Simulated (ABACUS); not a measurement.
The system is GaS.

```
Ga S
1.0
     3.58500    0.00000    0.00000
    -1.79250    3.10470    0.00000
     0.00000    0.00000   15.50000
Ga S
4 4
Direct
  0.66667 0.33333 0.83000
  0.33333 0.66667 0.33000
  0.66667 0.33333 0.67000
  0.33333 0.66667 0.17000
  0.66667 0.33333 0.40000
  0.33333 0.66667 0.90000
  0.66667 0.33333 0.10000
  0.33333 0.66667 0.60000
```

```yaml
Program: ABACUS 3.10.1
Task: single point
Functional: PBE
Potentials_or_basis: PseudoDojo NC SR 0.4.1 PBE standard
Cutoff: 1102 eV
Density_cutoff: 4408 eV
Basis: plane waves
k_mesh: 9 × 9 × 2
Occupations: fermi-dirac, width 0.05 eV
Spin: no spin polarisation
```

On this cell: pressure 2.2 GPa; largest force 0.234 eV/Å; band gap on the k mesh 1.59 eV, indirect (least direct gap 1.65 eV).

The same run follows on a disturbed copy (atoms moved at random, drawn with an rms of 0.05 Å):

```
CELL_PARAMETERS angstrom
3.58500 0.00000 0.00000
-1.79250 3.10470 0.00000
0.00000 0.00000 15.50000
ATOMIC_POSITIONS crystal
Ga 0.66002 0.33413 0.83028
Ga 0.32967 0.68056 0.33084
Ga 0.68848 0.34979 0.66846
Ga 0.32092 0.65092 0.17049
S 0.65863 0.32260 0.39609
S 0.32613 0.65619 0.90203
S 0.67293 0.33484 0.09771
S 0.33277 0.66573 0.59890
```

Q: What does the disturbed cell give?

A: The energy moves by +13.8 meV/atom; pressure 2.4 GPa; largest force 1.184 eV/Å; band gap on the k mesh 1.52 eV, indirect (least direct gap 1.60 eV).

Forces on the atoms (eV/Å):
```
Ga   0.140 -0.194 -0.174
Ga   0.198 -0.677 -0.951
Ga  -0.401 -0.387  0.525
Ga   0.236  0.311 -0.057
S   -0.175  0.653  0.742
S   -0.098  0.233 -0.226
S   -0.260 -0.287  0.306
S    0.359  0.349 -0.166
```

Stress tensor (GPa, compression positive):
```
 2.99  0.43 -0.22
 0.43  2.81  0.81
-0.22  0.81  1.27
```

Caveats: there are fewer bands than atomic start orbitals, so a level may be missed at k points of high symmetry; an odd mesh through Γ misses points on the zone boundary, where band edges often lie; this functional lacks dispersion, which binds the layers, so the pressure and a relaxed spacing across them are unreliable (some runs).

Cost: of two timed runs behind this (PBE single point; inputs of 8 atoms), the shorter took 2.1 min of wall time and the longer 5.9 min, on 4 MPI ranks of Intel Xeon Platinum 8488C (Sapphire Rapids). Launch command: `OMP_NUM_THREADS=1 mpirun -np 4 abacus > log`. The hosts were shared, so the times are rough.
